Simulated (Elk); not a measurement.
Bands of FeSi2

```
CELL_PARAMETERS angstrom
2.68400 0.00000 0.00000
0.00000 2.68400 0.00000
0.00000 0.00000 5.12800
ATOMIC_POSITIONS crystal
Fe 0.00000 0.00000 0.00000
Si 0.50000 0.50000 0.27000
Si 0.50000 0.50000 0.73000
```

Atom numbers follow the list: Fe1, Si2, Si3.

The geometry is COD entry 9016134, unchecked; take it as a test cell. It differs from other determinations.

Method: DFT, PBE, all-electron APW+lo, Dirac cores, scalar-relativistic bands in Elk 11.2.3 with local patches.

Sampling and basis: a Γ-centred 11×11×6 k mesh, Fermi–Dirac smearing of 0.0544 eV, R·Kmax = 8 on the mean sphere radius, lmax = 10, spin-polarised from start moments Fe1 up (the moments died away, and the run ended non-magnetic); local orbitals for empty d or f shells were added to the species files; no run of a second program bears this one out, and levels, gaps and moments can depend on Elk's basis and start.

Points in fractions of the reciprocal vectors of this cell: Γ (0, 0, 0), X (0, 0.5, 0), M (0.5, 0.5, 0), Z (0, 0, 0.5), R (0, 0.5, 0.5), A (0.5, 0.5, 0.5). The path joins them by straight lines in the order Γ–X–M–Γ–Z–R–A–Z–X; legs that retrace an earlier one aren't tabulated. Energies are in eV from the Fermi level.

Question: Metal or insulator at this level of theory?

Answer: No gap opens: metallic or semimetallic.

Question: Tabulate bands 8 to 15, counted from the lowest band of the run, along the path.

Answer: 
```json
{"k (1/Å)": "0.00", "point": "Γ", "band 8": "-3.62", "band 9": "-1.68", "band 10": "-1.56", "band 11": "-1.56", "band 12": "-0.71", "band 13": "4.53", "band 14": "4.53", "band 15": "6.42"}
{"k (1/Å)": "0.18", "point": "", "band 8": "-3.63", "band 9": "-1.69", "band 10": "-1.66", "band 11": "-1.53", "band 12": "-0.82", "band 13": "3.33", "band 14": "4.70", "band 15": "6.55"}
{"k (1/Å)": "0.36", "point": "", "band 8": "-3.71", "band 9": "-1.96", "band 10": "-1.75", "band 11": "-1.47", "band 12": "-1.10", "band 13": "1.62", "band 14": "5.17", "band 15": "5.52"}
{"k (1/Å)": "0.54", "point": "", "band 8": "-4.13", "band 9": "-2.40", "band 10": "-1.98", "band 11": "-1.44", "band 12": "-1.38", "band 13": "0.47", "band 14": "4.04", "band 15": "5.86"}
{"k (1/Å)": "0.72", "point": "", "band 8": "-5.17", "band 9": "-2.92", "band 10": "-2.28", "band 11": "-1.77", "band 12": "-1.28", "band 13": "0.08", "band 14": "2.80", "band 15": "4.24"}
{"k (1/Å)": "0.90", "point": "", "band 8": "-5.44", "band 9": "-3.45", "band 10": "-2.62", "band 11": "-2.01", "band 12": "-1.19", "band 13": "0.06", "band 14": "1.92", "band 15": "3.01"}
{"k (1/Å)": "1.08", "point": "", "band 8": "-4.67", "band 9": "-3.83", "band 10": "-3.09", "band 11": "-2.14", "band 12": "-1.14", "band 13": "0.10", "band 14": "1.46", "band 15": "2.37"}
{"k (1/Å)": "1.17", "point": "X", "band 8": "-4.51", "band 9": "-3.89", "band 10": "-3.20", "band 11": "-2.16", "band 12": "-1.13", "band 13": "0.10", "band 14": "1.40", "band 15": "2.30"}
{"k (1/Å)": "1.26", "point": "", "band 8": "-4.52", "band 9": "-3.90", "band 10": "-3.18", "band 11": "-2.14", "band 12": "-1.11", "band 13": "0.10", "band 14": "1.40", "band 15": "2.30"}
{"k (1/Å)": "1.44", "point": "", "band 8": "-4.58", "band 9": "-4.01", "band 10": "-2.96", "band 11": "-2.05", "band 12": "-0.87", "band 13": "0.09", "band 14": "1.41", "band 15": "2.36"}
{"k (1/Å)": "1.62", "point": "", "band 8": "-4.66", "band 9": "-4.18", "band 10": "-2.57", "band 11": "-1.91", "band 12": "-0.41", "band 13": "0.06", "band 14": "1.40", "band 15": "2.47"}
{"k (1/Å)": "1.80", "point": "", "band 8": "-4.74", "band 9": "-4.37", "band 10": "-2.10", "band 11": "-1.90", "band 12": "0.00", "band 13": "0.26", "band 14": "1.30", "band 15": "2.61"}
{"k (1/Å)": "1.98", "point": "", "band 8": "-4.74", "band 9": "-4.54", "band 10": "-2.26", "band 11": "-1.80", "band 12": "-0.05", "band 13": "1.02", "band 14": "1.12", "band 15": "2.25"}
{"k (1/Å)": "2.16", "point": "", "band 8": "-4.66", "band 9": "-4.63", "band 10": "-2.90", "band 11": "-1.99", "band 12": "0.06", "band 13": "0.59", "band 14": "2.20", "band 15": "2.53"}
{"k (1/Å)": "2.34", "point": "M", "band 8": "-4.50", "band 9": "-4.50", "band 10": "-3.27", "band 11": "-2.27", "band 12": "0.16", "band 13": "0.36", "band 14": "2.60", "band 15": "2.97"}
{"k (1/Å)": "2.52", "point": "", "band 8": "-4.62", "band 9": "-4.44", "band 10": "-3.06", "band 11": "-1.94", "band 12": "0.05", "band 13": "0.59", "band 14": "2.26", "band 15": "2.33"}
{"k (1/Å)": "2.71", "point": "", "band 8": "-4.39", "band 9": "-4.28", "band 10": "-3.03", "band 11": "-1.66", "band 12": "-0.15", "band 13": "0.62", "band 14": "1.81", "band 15": "1.96"}
{"k (1/Å)": "2.89", "point": "", "band 8": "-4.05", "band 9": "-4.02", "band 10": "-3.21", "band 11": "-1.72", "band 12": "-0.23", "band 13": "-0.02", "band 14": "1.73", "band 15": "2.83"}
{"k (1/Å)": "3.08", "point": "", "band 8": "-3.84", "band 9": "-3.54", "band 10": "-3.21", "band 11": "-1.69", "band 12": "-0.59", "band 13": "-0.06", "band 14": "1.86", "band 15": "4.00"}
{"k (1/Å)": "3.26", "point": "", "band 8": "-3.71", "band 9": "-3.00", "band 10": "-2.71", "band 11": "-1.59", "band 12": "-1.01", "band 13": "0.45", "band 14": "2.13", "band 15": "4.60"}
{"k (1/Å)": "3.44", "point": "", "band 8": "-3.64", "band 9": "-2.45", "band 10": "-2.07", "band 11": "-1.47", "band 12": "-1.29", "band 13": "1.30", "band 14": "2.60", "band 15": "5.23"}
{"k (1/Å)": "3.63", "point": "", "band 8": "-3.62", "band 9": "-1.98", "band 10": "-1.74", "band 11": "-1.45", "band 12": "-1.16", "band 13": "2.42", "band 14": "3.29", "band 15": "6.09"}
{"k (1/Å)": "3.81", "point": "", "band 8": "-3.62", "band 9": "-1.69", "band 10": "-1.67", "band 11": "-1.53", "band 12": "-0.83", "band 13": "3.70", "band 14": "4.09", "band 15": "6.57"}
{"k (1/Å)": "4.00", "point": "Γ", "band 8": "-3.62", "band 9": "-1.68", "band 10": "-1.56", "band 11": "-1.56", "band 12": "-0.71", "band 13": "4.53", "band 14": "4.53", "band 15": "6.42"}
{"k (1/Å)": "4.17", "point": "", "band 8": "-3.62", "band 9": "-1.73", "band 10": "-1.56", "band 11": "-1.56", "band 12": "-0.71", "band 13": "4.65", "band 14": "4.65", "band 15": "5.21"}
{"k (1/Å)": "4.35", "point": "", "band 8": "-3.61", "band 9": "-1.93", "band 10": "-1.58", "band 11": "-1.58", "band 12": "-0.71", "band 13": "3.61", "band 14": "5.02", "band 15": "5.02"}
{"k (1/Å)": "4.52", "point": "", "band 8": "-3.61", "band 9": "-2.30", "band 10": "-1.60", "band 11": "-1.60", "band 12": "-0.71", "band 13": "2.57", "band 14": "5.51", "band 15": "5.51"}
{"k (1/Å)": "4.61", "point": "Z", "band 8": "-3.60", "band 9": "-2.41", "band 10": "-1.60", "band 11": "-1.60", "band 12": "-0.71", "band 13": "2.43", "band 14": "5.63", "band 15": "5.63"}
{"k (1/Å)": "4.70", "point": "", "band 8": "-3.60", "band 9": "-2.46", "band 10": "-1.59", "band 11": "-1.56", "band 12": "-0.73", "band 13": "2.43", "band 14": "5.34", "band 15": "5.63"}
{"k (1/Å)": "4.88", "point": "", "band 8": "-3.61", "band 9": "-2.75", "band 10": "-1.55", "band 11": "-1.43", "band 12": "-0.94", "band 13": "2.44", "band 14": "3.84", "band 15": "3.85"}
{"k (1/Å)": "5.06", "point": "", "band 8": "-3.64", "band 9": "-3.17", "band 10": "-1.55", "band 11": "-1.46", "band 12": "-1.26", "band 13": "2.21", "band 14": "2.48", "band 15": "2.60"}
{"k (1/Å)": "5.24", "point": "", "band 8": "-3.75", "band 9": "-3.31", "band 10": "-2.17", "band 11": "-1.60", "band 12": "-1.35", "band 13": "1.09", "band 14": "2.31", "band 15": "2.44"}
{"k (1/Å)": "5.42", "point": "", "band 8": "-4.67", "band 9": "-2.91", "band 10": "-2.80", "band 11": "-1.90", "band 12": "-1.25", "band 13": "0.60", "band 14": "2.39", "band 15": "2.80"}
{"k (1/Å)": "5.60", "point": "", "band 8": "-5.73", "band 9": "-3.11", "band 10": "-2.59", "band 11": "-2.09", "band 12": "-1.18", "band 13": "0.54", "band 14": "2.29", "band 15": "3.71"}
{"k (1/Å)": "5.78", "point": "R", "band 8": "-6.26", "band 9": "-3.20", "band 10": "-2.47", "band 11": "-2.15", "band 12": "-1.15", "band 13": "0.58", "band 14": "2.24", "band 15": "4.84"}
{"k (1/Å)": "5.96", "point": "", "band 8": "-6.20", "band 9": "-3.16", "band 10": "-2.40", "band 11": "-2.26", "band 12": "-1.20", "band 13": "0.57", "band 14": "2.44", "band 15": "4.81"}
{"k (1/Å)": "6.14", "point": "", "band 8": "-6.04", "band 9": "-3.05", "band 10": "-2.51", "band 11": "-2.21", "band 12": "-1.32", "band 13": "0.55", "band 14": "2.98", "band 15": "4.67"}
{"k (1/Å)": "6.32", "point": "", "band 8": "-5.81", "band 9": "-2.95", "band 10": "-2.82", "band 11": "-1.93", "band 12": "-1.36", "band 13": "0.49", "band 14": "3.20", "band 15": "3.76"}
{"k (1/Å)": "6.50", "point": "", "band 8": "-5.17", "band 9": "-3.09", "band 10": "-3.00", "band 11": "-1.67", "band 12": "-1.18", "band 13": "0.39", "band 14": "1.70", "band 15": "4.17"}
{"k (1/Å)": "6.68", "point": "", "band 8": "-4.28", "band 9": "-3.45", "band 10": "-3.28", "band 11": "-1.58", "band 12": "-0.68", "band 13": "0.26", "band 14": "0.77", "band 15": "2.96"}
{"k (1/Å)": "6.86", "point": "", "band 8": "-4.28", "band 9": "-3.53", "band 10": "-3.38", "band 11": "-1.77", "band 12": "0.11", "band 13": "0.17", "band 14": "0.43", "band 15": "1.54"}
{"k (1/Å)": "6.95", "point": "A", "band 8": "-4.55", "band 9": "-3.39", "band 10": "-3.39", "band 11": "-1.83", "band 12": "0.16", "band 13": "0.40", "band 14": "0.40", "band 15": "1.18"}
{"k (1/Å)": "7.04", "point": "", "band 8": "-4.27", "band 9": "-3.52", "band 10": "-3.39", "band 11": "-1.76", "band 12": "0.11", "band 13": "0.17", "band 14": "0.41", "band 15": "1.56"}
{"k (1/Å)": "7.23", "point": "", "band 8": "-4.10", "band 9": "-3.43", "band 10": "-3.39", "band 11": "-1.54", "band 12": "-0.63", "band 13": "0.26", "band 14": "0.54", "band 15": "3.04"}
{"k (1/Å)": "7.41", "point": "", "band 8": "-4.36", "band 9": "-3.39", "band 10": "-2.88", "band 11": "-1.51", "band 12": "-0.95", "band 13": "0.49", "band 14": "0.78", "band 15": "3.22"}
{"k (1/Å)": "7.59", "point": "", "band 8": "-4.13", "band 9": "-3.42", "band 10": "-2.78", "band 11": "-1.69", "band 12": "-0.74", "band 13": "0.89", "band 14": "1.15", "band 15": "3.36"}
{"k (1/Å)": "7.78", "point": "", "band 8": "-3.67", "band 9": "-3.46", "band 10": "-2.87", "band 11": "-1.92", "band 12": "-0.35", "band 13": "1.50", "band 14": "1.64", "band 15": "3.04"}
{"k (1/Å)": "7.96", "point": "", "band 8": "-3.51", "band 9": "-3.00", "band 10": "-2.92", "band 11": "-1.85", "band 12": "-0.28", "band 13": "2.28", "band 14": "2.32", "band 15": "2.69"}
{"k (1/Å)": "8.15", "point": "", "band 8": "-3.56", "band 9": "-2.86", "band 10": "-2.37", "band 11": "-1.40", "band 12": "-0.61", "band 13": "2.52", "band 14": "3.13", "band 15": "3.33"}
{"k (1/Å)": "8.33", "point": "", "band 8": "-3.59", "band 9": "-2.68", "band 10": "-1.89", "band 11": "-1.11", "band 12": "-0.97", "band 13": "2.45", "band 14": "4.25", "band 15": "4.46"}
{"k (1/Å)": "8.51", "point": "", "band 8": "-3.60", "band 9": "-2.46", "band 10": "-1.63", "band 11": "-1.53", "band 12": "-0.74", "band 13": "2.43", "band 14": "5.45", "band 15": "5.56"}
{"k (1/Å)": "8.61", "point": "Z", "band 8": "-3.60", "band 9": "-2.41", "band 10": "-1.60", "band 11": "-1.60", "band 12": "-0.71", "band 13": "2.43", "band 14": "5.63", "band 15": "5.63"}
{"k (1/Å)": "8.70", "point": "", "band 8": "-3.60", "band 9": "-2.42", "band 10": "-1.59", "band 11": "-1.57", "band 12": "-0.73", "band 13": "2.47", "band 14": "5.32", "band 15": "5.64"}
{"k (1/Å)": "8.89", "point": "", "band 8": "-3.61", "band 9": "-2.49", "band 10": "-1.55", "band 11": "-1.46", "band 12": "-0.91", "band 13": "2.75", "band 14": "3.59", "band 15": "4.58"}
{"k (1/Å)": "9.08", "point": "", "band 8": "-3.71", "band 9": "-2.59", "band 10": "-1.61", "band 11": "-1.47", "band 12": "-1.20", "band 13": "1.78", "band 14": "3.33", "band 15": "3.78"}
{"k (1/Å)": "9.27", "point": "", "band 8": "-4.17", "band 9": "-2.84", "band 10": "-2.03", "band 11": "-1.52", "band 12": "-1.37", "band 13": "0.73", "band 14": "2.62", "band 15": "4.68"}
{"k (1/Å)": "9.45", "point": "", "band 8": "-5.14", "band 9": "-3.26", "band 10": "-2.33", "band 11": "-1.82", "band 12": "-1.26", "band 13": "0.29", "band 14": "2.09", "band 15": "4.67"}
{"k (1/Å)": "9.64", "point": "", "band 8": "-5.08", "band 9": "-3.67", "band 10": "-2.61", "band 11": "-2.03", "band 12": "-1.19", "band 13": "0.14", "band 14": "1.73", "band 15": "3.19"}
{"k (1/Å)": "9.83", "point": "", "band 8": "-4.63", "band 9": "-3.88", "band 10": "-3.07", "band 11": "-2.14", "band 12": "-1.14", "band 13": "0.11", "band 14": "1.45", "band 15": "2.38"}
{"k (1/Å)": "9.93", "point": "X", "band 8": "-4.51", "band 9": "-3.89", "band 10": "-3.20", "band 11": "-2.16", "band 12": "-1.13", "band 13": "0.10", "band 14": "1.40", "band 15": "2.30"}
```

Timing: the Elk run behind this (3 atoms in its input) took 13 min on one thread of Intel Xeon Platinum 8488C (Sapphire Rapids). Launch command: `OMP_NUM_THREADS=1 elk`. The host was shared, so the time is rough.
